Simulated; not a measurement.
Crystal: Ti3Nb.

```
Nb Ti
1.0
     4.13343    0.00000    0.00000
     0.00000    4.13343    0.00000
     0.00000    0.00000    4.13343
Nb Ti
1 3
Direct
  0.00000 0.00000 0.00000
  0.50000 0.50000 0.00000
  0.50000 0.00000 0.50000
  0.00000 0.50000 0.50000
```

The cell comes from a database or a generator and needn't be the stable form of this composition.

Base run:

| Item | Value |
| --- | --- |
| Program | unnamed code |
| Functional | LDA |
| Potentials or basis | all-electron LAPW, scalar-relativistic |
| Cutoff | 200 eV (chosen from the basis error) |
| Basis error allowed | 0.002 eV/atom |
| k mesh | 7 × 7 × 7 |
| Occupations | fermi-dirac, width 0.05 eV |
| Spin | no spin polarisation |

Its results: pressure -9.2 GPa.

**Question.** The run is repeated on the same cell with these changes: functional from LDA to r2SCAN. What comes out?

**Answer.** Pressure -0.6 GPa.

Time and hardware: of two timed runs behind this (inputs of 4 atoms), the shorter needed 11 s of wall time and the longer 16 s, on 2 threads of Intel Xeon Platinum 8488C (Sapphire Rapids). The hosts were shared, and the program was a development build.
